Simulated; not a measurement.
**La2Fe2Se2O3 with kpoints.mp_grid.grid changed**

Computed with a plane-wave PAW code (scalar-relativistic, PAW set soft_2): PBE, collinear spin, 420 eV cutoff, k-mesh 10×10×10. These are the settings of the reference run.

Cell:

```
CELL_PARAMETERS angstrom
-2.03482 2.03482 9.50053
2.03482 -2.03482 9.50053
2.03482 2.03482 -9.50053
ATOMIC_POSITIONS crystal
La 0.31506 0.31506 0.00000
La 0.68494 0.68494 0.00000
Fe 0.00000 0.50000 0.50000
Fe 0.50000 0.00000 0.50000
Se 0.90483 0.90483 0.00000
Se 0.09517 0.09517 0.00000
O 0.50000 0.50000 0.00000
O 0.25000 0.75000 0.50000
O 0.75000 0.25000 0.50000
```

The reference run of this cell is solved again as a single point with these keys changed:

| key | reference run | changed run |
| --- | --- | --- |
| kpoints.mp_grid.grid | [10, 10, 10] | [8, 8, 8] |

**Question.** How does the changed run end?

**Answer.** 

| quantity | reference run | changed run |
| --- | --- | --- |
| energy, changed less reference (meV an atom) | 0 | 0.1 |
| pressure (GPa) | 0.0 | 0.0 |
| largest force (eV/Å) | 0.00 | 0.01 |
| gap on the mesh (eV) | 0.00 | 0.00 |
| moment of the cell (μB) | 8.00 | 8.00 |

The results hardly move, so this setting matters little here. It took 23 iterations.

Caveats: a single point, atoms not relaxed again.

Cost: one of the runs behind this, the PBE cell relaxation (9 atoms in its input), took 6.4 min of wall time on 8 threads of Intel Xeon Platinum 8259CL (Skylake/Cascade Lake), with a peak memory of 2.7 GiB. Launch command: `dft run input.yaml --threads 8 --pin off --max-ram 14336MiB --backend cpu --events-out ev --progress --plain --runs-dir out`. The host was shared with other jobs. The program was a development build.
